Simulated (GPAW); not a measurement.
Here is a GPAW 26.7.0 calculation.

run.py

```python
from ase import Atoms
from ase.eos import EquationOfState
from ase.io import Trajectory
from ase.units import GPa
from gpaw import GPAW, PW

atoms = Atoms(['Al', 'Na', 'O', 'O', 'O'],
              cell=[[3.75438, 0.0, 0.0],
                    [0.0, 3.75438, 0.0],
                    [0.0, 0.0, 3.75438]],
              scaled_positions=[[0.5, 0.5, 0.5],
                                [0.0, 0.0, 0.0],
                                [0.0, 0.5, 0.5],
                                [0.5, 0.0, 0.5],
                                [0.5, 0.5, 0.0]],
              pbc=True)

traj = Trajectory('eos.traj', 'w')
volumes, energies = [], []
for x in [0.94, 0.96, 0.98, 1.0, 1.02, 1.04, 1.06]:
    a = atoms.copy()
    a.set_cell(atoms.cell * x**(1 / 3), scale_atoms=True)
    calc = GPAW(mode=PW(800),
                xc='LDA',
                kpts={'size': (7, 7, 7), 'gamma': True},
                occupations={'name': 'fermi-dirac', 'width': 0.05},
                nbands=27,
                convergence={'density': 1e-05, 'energy': 1e-05},
                maxiter=150,
                txt=f'eos-{x:.2f}.txt')
    a.calc = calc
    energies.append(a.get_potential_energy(force_consistent=True))
    volumes.append(a.get_volume())
    p = -a.get_stress()[:3].mean() / GPa
    calc.write(f'eos-{x:.2f}.gpw')
    traj.write(a)
    print(f'{x:.2f} {volumes[-1]:10.4f} A^3 {energies[-1]:14.6f} eV {p:9.3f} GPa', flush=True)

v0, e0, B = EquationOfState(volumes, energies, eos='birchmurnaghan').fit()
print(f'V0 = {v0:.4f} A^3, E0 = {e0:.6f} eV, B0 = {B / GPa:.2f} GPa')
```

Potentials or basis: the program's PAW data sets (release 1.2.1) made for this functional, pw.

The run is started by

```bash
$ OMP_NUM_THREADS=1 python run.py
```

Problem. What does it give for the bulk modulus?

Solution. 154 GPa (rough).

Problem. Estimate the equilibrium volume.

Solution. 9.90 Å³/atom (rough: see the caveat).

Energy against volume, from the lowest point:
```csv
volume (Å³/atom),energy (meV/atom)
9.949,0.00
10.161,3.10
10.372,10.02
10.584,20.32
10.796,33.62
11.007,49.67
11.219,68.13
```

Caveat: the minimum lies near or beyond the end of the volumes run.

Time and hardware: the LDA equation of state behind this (5 atoms in its input) took 82 s of wall time on one thread of Intel Xeon 6975P-C (Granite Rapids). The host was shared with other jobs, which can slow a run.
